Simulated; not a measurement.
All numbers below come from DFT PBE, scalar-relativistic, plane waves, PAW. All cells share a 420 eV cutoff and Γ-centred k meshes spaced at most about 0.3 Å⁻¹ (about 0.25 or finer for metals, 2π included). No spin polarisation.

Temperature and zero-point effects are left out.

Question: Order these relaxed structures of Ga3Ni2 by energy, lowest first, with the energy over the lowest of them.
A.

```cif
data_structure
_symmetry_space_group_name_H-M 'P4/mmm'
_symmetry_Int_Tables_number 123
_cell_length_a 4.6901
_cell_length_b 4.6901
_cell_length_c 4.6048
_cell_angle_alpha 90.000
_cell_angle_beta 90.000
_cell_angle_gamma 90.000
_cell_volume 101.29
loop_
_atom_site_label
_atom_site_type_symbol
_atom_site_symmetry_multiplicity
_atom_site_Wyckoff_symbol
_atom_site_fract_x
_atom_site_fract_y
_atom_site_fract_z
_atom_site_occupancy
Ga1 Ga 2 f 0.00000 0.50000 0.00000 1
Ga2 Ga 1 b 0.00000 0.00000 0.50000 1
Ni1 Ni 1 c 0.50000 0.50000 0.00000 1
Ni2 Ni 1 a 0.00000 0.00000 0.00000 1
```

B.

```cif
data_structure
_symmetry_space_group_name_H-M 'P4/mmm'
_symmetry_Int_Tables_number 123
_cell_length_a 3.9565
_cell_length_b 3.9565
_cell_length_c 4.9720
_cell_angle_alpha 90.000
_cell_angle_beta 90.000
_cell_angle_gamma 90.000
_cell_volume 77.83
loop_
_atom_site_label
_atom_site_type_symbol
_atom_site_symmetry_multiplicity
_atom_site_Wyckoff_symbol
_atom_site_fract_x
_atom_site_fract_y
_atom_site_fract_z
_atom_site_occupancy
Ga1 Ga 1 d 0.50000 0.50000 0.50000 1
Ga2 Ga 2 f 0.50000 0.00000 0.00000 1
Ni1 Ni 2 g 0.00000 0.00000 0.26763 1
```

C.

```cif
data_structure
_symmetry_space_group_name_H-M 'Pm-3m'
_symmetry_Int_Tables_number 221
_cell_length_a 4.4603
_cell_length_b 4.4603
_cell_length_c 4.4603
_cell_angle_alpha 90.000
_cell_angle_beta 90.000
_cell_angle_gamma 90.000
_cell_volume 88.73
loop_
_atom_site_label
_atom_site_type_symbol
_atom_site_symmetry_multiplicity
_atom_site_Wyckoff_symbol
_atom_site_fract_x
_atom_site_fract_y
_atom_site_fract_z
_atom_site_occupancy
Ga1 Ga 3 d 0.50000 0.00000 0.00000 1
Ni1 Ni 1 a 0.00000 0.00000 0.00000 1
Ni2 Ni 1 b 0.50000 0.50000 0.50000 1
```

Answer: B (0 meV/atom), A (112 meV/atom), C (267 meV/atom). Forms: B P4/mmm; A P4/mmm; C Pm-3m. Counting all near atoms (those within 1.25 times the shortest distance at each site; a plus sign parts nearer from farther groups; a slash parts the counts of unlike sites): B has Ga 4+4/16, Ni 5+1; A has Ga 2/4, Ni 4/6; C has Ga 2, Ni 6/12+8. All come from invented guesses. The lowest form computed isn't among them: it has space group P-3m1 (No. 164), 14.2 Å³/atom, is reached from a cell as deposited in COD and lies 0.39 eV/atom below the best shown.

Cells relaxed within their symmetry can be saddle points. Some types were kept out of the candidates beforehand, so the set may lack a known form.
